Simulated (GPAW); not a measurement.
A run of GPAW 26.7.0 is set up as follows.

Contents of run.py:

```python
import numpy as np
from ase import Atoms
from ase.dft.bandgap import bandgap
from ase.io import write
from gpaw import GPAW, PW
from gpaw.response.df import DielectricFunction

atoms = Atoms(['Pb', 'Zr', 'O', 'O', 'O'],
              cell=[[4.208933, 0.0, 0.0],
                    [0.0, 4.208933, 0.0],
                    [0.0, 0.0, 4.208933]],
              scaled_positions=[[0.5, 0.5, 0.5],
                                [0.0, 0.0, 0.0],
                                [0.0, 0.5, 0.0],
                                [0.0, 0.0, 0.5],
                                [0.5, 0.0, 0.0]],
              pbc=True)

calc = GPAW(mode=PW(550),
            xc='PBE',
            kpts={'size': (5, 5, 5), 'gamma': True},
            occupations={'name': 'fermi-dirac', 'width': 0.001},
            setups={'Zr': ':d,8.0'},
            nbands=38,
            convergence={'density': 1e-06},
            maxiter=150,
            txt='gpaw.txt')
atoms.calc = calc
energy = atoms.get_potential_energy()
calc.write('gs.gpw')
write('result.traj', atoms)
print(f'Energy: {energy:.6f} eV')
print('Fermi level:', round(calc.get_fermi_level(), 4), 'eV')
print(f'Gap: {bandgap(calc)[0]:.4f} eV, direct: {bandgap(calc, direct=True)[0]:.4f} eV')

for size in [(9, 9, 9)]:
    name = 'x'.join(str(n) for n in size)
    dense = calc.fixed_density(kpts={'size': size, 'gamma': True},
                               nbands=68, convergence={'bands': 62, 'eigenstates': 1e-7},
                               update_fermi_level=True, txt=f'dense-{name}.txt')
    dense.write(f'{name}.gpw', mode='all')
    df = DielectricFunction(f'{name}.gpw', frequencies=np.array([0.0]), hilbert=False, eta=0.001,
                            ecut=80, nbands=62, intraband=False, txt=f'df-{name}.txt')
    for xc in ['RPA']:
        for direction in ['x', 'y', 'z', [0, 1, 1], [1, 0, 1], [1, 1, 0]]:
            e0, e = df.get_macroscopic_dielectric_constant(xc=xc, direction=direction)
            print(f'{name} {xc} {direction}: {e0:.4f} without, {e:.4f} with local fields')
```

Potentials or basis: GPAW PAW data sets (gpaw-data 1.2.1), pw.

Run with:

```bash
$ OMP_NUM_THREADS=1 python run.py
```

(1) What does it give for the electronic dielectric tensor (diagonal)?

(2) What does it give for the band gap on the k mesh?

Results:

(1) 5.94.

(2) 2.70 eV, indirect (least direct gap 2.99 eV).

Caveat: the long-wavelength limit can be off by several per cent where d states take part; response on these states lacks terms of the Hamiltonian; spin-orbit coupling is left out, which as a rule narrows the gap of such compounds by several tenths of an eV; an odd mesh through Γ misses points on the zone boundary, where band edges often lie.

Run time: a run of the GPAW calculation behind this (5 atoms in its input) took 5.5 min on one thread of Intel Xeon at 2.5 GHz (Skylake/Cascade Lake). The host was shared, so the time is rough.
